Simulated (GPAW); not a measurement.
Runs of GPAW 26.7.0 on MoP. Symmetry: P-6m2, No. 187, hexagonal system. The conventional cell has a = 3.223 Å, b = 3.223 Å, c = 3.191 Å, α = 90.00°, β = 90.00°, γ = 120.00°. Around Mo (site symmetry -6m2) lie 6 P at 2.45 Å. P (site symmetry -6m2) has 6 Mo at 2.45 Å as nearest neighbours. 

| level | eigensolver | optimizer | fmax | max steps | gap on the mesh (eV) | pressure (GPa) | relaxed volume (Å³/atom) |
| --- | --- | --- | --- | --- | --- | --- | --- |
| OLYP | davidson | LBFGS | 0.02 eV/Å | 60 | none | 0.0 | 14.28 |
| BLYP+D3 | davidson | LBFGS | 0.05 eV/Å | 60 | none | -0.2 | 14.63 |
| BP86+D3 | - | BFGS | 0.05 eV/Å | 40 | none | 0.2 | (b) |
| PBEsol+D4 | - | FIRE | 0.02 eV/Å | 60 | none | -0.1 | 13.95 |
| AM05 | - | FIRE | 0.02 eV/Å | 40 | none | -0.1 | (a) |

Alike in all rows: task relaxation of cell and atoms; potentials or basis PAW data sets generated in the run's folder for this functional, pw; no spin polarisation; cell relaxed; k mesh 7 × 7 × 6; cutoff (eV) 600; smearing fermi-dirac 0.05 eV.

Task: Fill in the values left out.

Result: (a) 14.06; (b) 14.07.

Caveats: the real-space grid changes only in steps as the cell moves; pairwise dispersion overbinds metals, which lowers pressure and volume (some runs).

A k mesh can miss the band edges, and the runs leave out spin-orbit coupling on Mo.

A gap of «none» marks a metal or a gap under the smearing width.

Runs at the PBE level aren't shown here.

Wall-clock times with 2 atoms in the input: BP86+D3 cell relaxation, 30 s; BLYP+D3 cell relaxation, 42 s; OLYP cell relaxation, 46 s; AM05 cell relaxation, 74 s; PBEsol+D4 cell relaxation, 1.7 min. They ran on one thread of Arm Neoverse V1 or Arm Neoverse V2. This isn't a like-for-like benchmark. The hosts were shared, so the times are rough.
